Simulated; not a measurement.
Here is a calculation.

The input input.yaml:

```yaml
crystal:
  lattice:
    - [3.8517263772, 0.0, 0.0]
    - [-1.9258631886, 3.3356928911, 0.0]
    - [0.0, 0.0, 7.125747]
  atoms:
    - { symbol: Sr, position: [0.0, 0.0, 0.0] }
    - { symbol: Mn, position: [0.3333333333, 0.6666666667, 0.612226], spin: 4.0 }
    - { symbol: Mn, position: [0.6666666667, 0.3333333333, 0.387774], spin: 4.0 }
    - { symbol: P, position: [0.3333333333, 0.6666666667, 0.294059] }
    - { symbol: P, position: [0.6666666667, 0.3333333333, 0.705941] }
hamiltonian:
  xc: revpbe
  pseudopotentials: { kind: paw }
magnetization:
  spin_polarized: true
kpoints:
  mp_grid: { grid: [8, 8, 4] }
  band_path:
    path:
      - [[0.0, 0.0, 0.0], [0.5, 0.0, 0.0], [0.3333333333, 0.3333333333, 0.0], [0.0, 0.0, 0.0], [0.0, 0.0, 0.5], [0.5, 0.0, 0.5], [0.3333333333, 0.3333333333, 0.5], [0.0, 0.0, 0.5]]
      - [[0.5, 0.0, 0.5], [0.5, 0.0, 0.0]]
      - [[0.3333333333, 0.3333333333, 0.0], [0.3333333333, 0.3333333333, 0.5]]
    npoints: 14
scf:
  occupations: { method: fermi_dirac, width: 0.05 }
  n_extra_bands: 12
output:
  forces: true
  stress: true
  eigenvalues: true
  fatbands: true
```

Potentials or basis: built-in PAW.

Command:

```bash
$ dft run input.yaml --threads 2 --pin off --max-ram 5632MiB --backend cpu --events-out ev --progress --plain --runs-dir out
```

Question: Estimate the net moment.

Answer: 4.33 μB per cell.

Question: What does it give for the pressure?

Answer: 2.0 GPa.

Levels at the corners of the path, in eV from the Fermi level:
Spin up:
```csv
point,band 26,band 27,band 28,band 29,band 30,band 31
Γ,1.36,1.36,1.46,2.20,2.60,2.60
M,-0.91,-0.82,-0.73,0.01,1.42,2.97
K,-0.96,-0.96,-0.17,-0.17,1.32,4.30
Γ,1.36,1.36,1.46,2.20,2.60,2.60
A,0.20,1.60,1.60,1.92,1.92,3.59
L,-0.99,-0.96,-0.55,0.83,1.83,1.99
H,-0.98,-0.98,0.08,0.08,1.01,3.36
A,0.20,1.60,1.60,1.92,1.92,3.59
L,-0.99,-0.96,-0.55,0.83,1.83,1.99
M,-0.91,-0.82,-0.73,0.01,1.42,2.97
K,-0.96,-0.96,-0.17,-0.17,1.32,4.30
H,-0.98,-0.98,0.08,0.08,1.01,3.36
```
Spin down:
| point | band 20 | band 21 | band 22 | band 23 | band 24 | band 25 | band 26 | band 27 |
| --- | --- | --- | --- | --- | --- | --- | --- | --- |
| Γ | -2.85 | -0.54 | -0.54 | 0.60 | 0.96 | 0.96 | 1.79 | 2.61 |
| M | -2.39 | -1.05 | -0.76 | -0.22 | 0.40 | 0.47 | 0.86 | 1.09 |
| K | -2.64 | -1.22 | -0.62 | -0.02 | -0.02 | 0.61 | 0.87 | 0.87 |
| Γ | -2.85 | -0.54 | -0.54 | 0.60 | 0.96 | 0.96 | 1.79 | 2.61 |
| A | -2.74 | -0.40 | -0.40 | 0.80 | 0.80 | 0.82 | 1.00 | 2.28 |
| L | -2.59 | -0.85 | -0.63 | -0.34 | 0.01 | 0.76 | 0.86 | 1.12 |
| H | -2.83 | -1.09 | -0.59 | -0.18 | -0.18 | 0.49 | 1.05 | 1.05 |
| A | -2.74 | -0.40 | -0.40 | 0.80 | 0.80 | 0.82 | 1.00 | 2.28 |
| L | -2.59 | -0.85 | -0.63 | -0.34 | 0.01 | 0.76 | 0.86 | 1.12 |
| M | -2.39 | -1.05 | -0.76 | -0.22 | 0.40 | 0.47 | 0.86 | 1.09 |
| K | -2.64 | -1.22 | -0.62 | -0.02 | -0.02 | 0.61 | 0.87 | 0.87 |
| H | -2.83 | -1.09 | -0.59 | -0.18 | -0.18 | 0.49 | 1.05 | 1.05 |

Caveat: only a ferromagnetic start was run, and an antiferromagnetic order may lie lower in energy; the PAW data sets come from PBE, with cores solved anew for the run's functional, which leaves a small shift of forces and pressure.

**Experimental background.**

From “First-order transitions at the Neel temperatures of trigonal SrMn2P2 and CaMn2P2 single crystals containing corrugated-honeycomb Mn sublattices”, 2021, arxiv:2105.02394, for a bulk crystal of SrMn2P2: band gap 0.124 ± 0.003 eV (from transport).

A measured gap of SrMn2P2 is 0.124 eV (from transport; “First-order transitions at the Neel temperatures of trigonal SrMn2P2 and CaMn2P2 single crystals containing corrugated-honeycomb Mn sublattices”, 2021, arxiv:2105.02394); the calculated 0.00 eV misses it by -0.12 eV. Spin-orbit coupling on Sr is left out. The value is that of revPBE on a finite k mesh, which can miss the band edges, without temperature or zero-point motion. Semilocal functionals fall short of measured gaps as a rule. The run's magnetic order (collinear spin, ferromagnetic start) needn't be the measured crystal's. The cell is a database's relaxed one, not the measured one, which moves gaps too.

Cost: the revPBE band structure behind this (5 atoms in its input) took 24 s of wall time on 2 threads of Intel Xeon Platinum 8175M (Skylake/Cascade Lake), with a peak memory of 0.65 GiB. The host was shared with other jobs. The program was a development build.
